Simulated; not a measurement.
## Field gradients at the nuclei in ZrO₂

The cell is a computed structure from the Materials Project (it need not be an observed phase), taken as it stands.

```yaml
crystal:
  lattice:
    - [3.60017, 0.00000, 0.00000]
    - [0.00000, 3.60017, 0.00000]
    - [0.00000, 0.00000, 5.22516]
  atoms:
    - { symbol: Zr, position: [0.00000, 0.00000, 0.00000] }
    - { symbol: Zr, position: [0.50000, 0.50000, 0.50000] }
    - { symbol: O, position: [0.00000, 0.50000, 0.30177] }
    - { symbol: O, position: [0.00000, 0.50000, 0.80177] }
    - { symbol: O, position: [0.50000, 0.00000, 0.69823] }
    - { symbol: O, position: [0.50000, 0.00000, 0.19823] }
```

Atom numbers follow the list; atoms alike are taken as one site, whose name carries the number of the first.

The numbers come from a DFT calculation (PBE, plane waves and PAW (field gradients read without the response of the frozen cores, which leaves them typically 4 to 6 % off), scalar-relativistic, 420 eV cutoff, Γ-centred 5×5×4 k-points, Fermi–Dirac smearing 0.02 eV).

V_zz is the principal component of the electric field gradient with the largest magnitude, η = (V_xx − V_yy)/V_zz and C_Q = eQV_zz/h.

Zr-91: I = 5/2, Q = -176.0 mb; ¹⁷O: I = 5/2, Q = -25.58 mb. Quadrupole moments are those of Pyykkö's year-2017 table.

```csv
site,atoms (order as listed),first shell,V_zz (10²¹ V/m²),η,C_Q (MHz)
Zr,"1, 2",8 O at 2.08–2.39 Å,5.54,0.00,-23.6
O,"3, 4, 5, 6",4 Zr at 2.08–2.39 Å,0.81,0.13,-0.504
```

An axis of threefold or higher order runs through Zr, so V_zz lies along it and η is zero.

Without spin–orbit coupling (the program notes it for Zr) the gradients can shift by some per cent, and by up to a factor of two, as the program warns.

The run took 2.3 s of wall time (2.3 s of CPU time) and 0.41 GiB at its peak, on 1 thread of Intel Xeon Platinum 8375C CPU @ 2.90GHz (Ice Lake) (x86_64; 16 cores open to the job, memory cap 3.0 GiB, no GPU), a shared host with a load of 0.6 a core.
